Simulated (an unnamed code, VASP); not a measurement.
**HBr in VASP and in the unnamed code**

INCAR

```
PREC     = Accurate       # precision mode
ENCUT    = 520            # plane-wave cutoff, eV
EDIFF    = 1E-6           # SCF threshold, eV
ISMEAR   = 0              # smearing method
SIGMA    = 0.1            # smearing width, eV
LREAL    = F              # projectors in reciprocal space
LASPH    = T              # aspherical terms in the spheres
NELM     = 80             # most SCF steps
ALGO     = Normal         # electronic algorithm
ISIF     = 2              # what is computed and relaxed
LWAVE    = F              # write WAVECAR
LCHARG   = T              # write CHGCAR
GGA      = PS             # functional
LELF     = T              # ELF
LVHAR    = T            
NBANDS   = 16             # bands
```

Contents of KPOINTS:

```
Automatic mesh
0
Gamma
  4 4 4
```

Contents of POSCAR:

```
HBr
1.0
    3.0600000000     -2.7200000000      0.0000000000
    3.0600000000      2.7200000000      0.0000000000
    0.0000000000      0.0000000000      5.6140000000
H Br
2 2
Direct
    0.9250000000      0.0750000000      0.8210000000
    0.0750000000      0.9250000000      0.3210000000
    0.7500000000      0.2500000000      0.0000000000
    0.2500000000      0.7500000000      0.5000000000
```

Input for the unnamed code:

```yaml
crystal:
  lattice:
    - [3.06, -2.72, 0.0]
    - [3.06, 2.72, 0.0]
    - [0.0, 0.0, 5.614]
  atoms:
    - { symbol: H, position: [0.925, 0.075, 0.821] }
    - { symbol: H, position: [0.075, 0.925, 0.321] }
    - { symbol: Br, position: [0.75, 0.25, 0.0] }
    - { symbol: Br, position: [0.25, 0.75, 0.5] }
basis:
  ecutwfc: 420
kpoints:
  mp_grid: { grid: [4, 4, 4] }
hamiltonian:
  xc: pbesol
scf:
  occupations: { method: gaussian, width: 0.1 }
output:
  forces: true
  stress: true
  eigenvalues: true
```

Alike in both runs: task single point; functional PBEsol; k mesh 4 × 4 × 4; occupations gaussian, width 0.1 eV; no spin polarisation.

|  | VASP | unnamed code |
| --- | --- | --- |
| version | VASP 6.6.1 | unnamed code |
| potentials or method | VASP PAW PBE potentials, release 64 (H, Br) | scalar-relativistic, plane waves, PAW |
| plane-wave cutoff (eV) | 520 | 420 |
| valence electrons in the cell | 16 | 16 |

```tsv
	VASP	unnamed code	unnamed code less VASP
gap on the k mesh at the Fermi level (eV)	4.62	4.62	+0.005
least direct gap on the mesh (eV)	4.62	4.62	+0.005
pressure (GPa)	2.7	2.7	-0.01
largest component of the traceless stress (GPa)	2.49	2.45	-0.045
rms of the force components (eV/Å)	1.042	1.025	-0.0171
```

Atom by atom the forces differ by 0.017 eV/Å (rms over components).

Caveats: the PAW data sets were made with another functional, which shifts forces and pressure a little (VASP). A hybrid or GW would open this gap; PBEsol tends to underestimate it.

Run times:

- unnamed code: 0.81 s of wall time on 2 threads of an AMD EPYC 9R45 (Zen 5), started by `dft run input.yaml --threads 2 --pin off --max-ram 5120MiB --backend cpu --events-out ev --progress --plain --runs-dir out`.

Each time is that of a single run on a shared host, so it is rough. A run may also have computed things that aren't shown. The unnamed code was a development build.
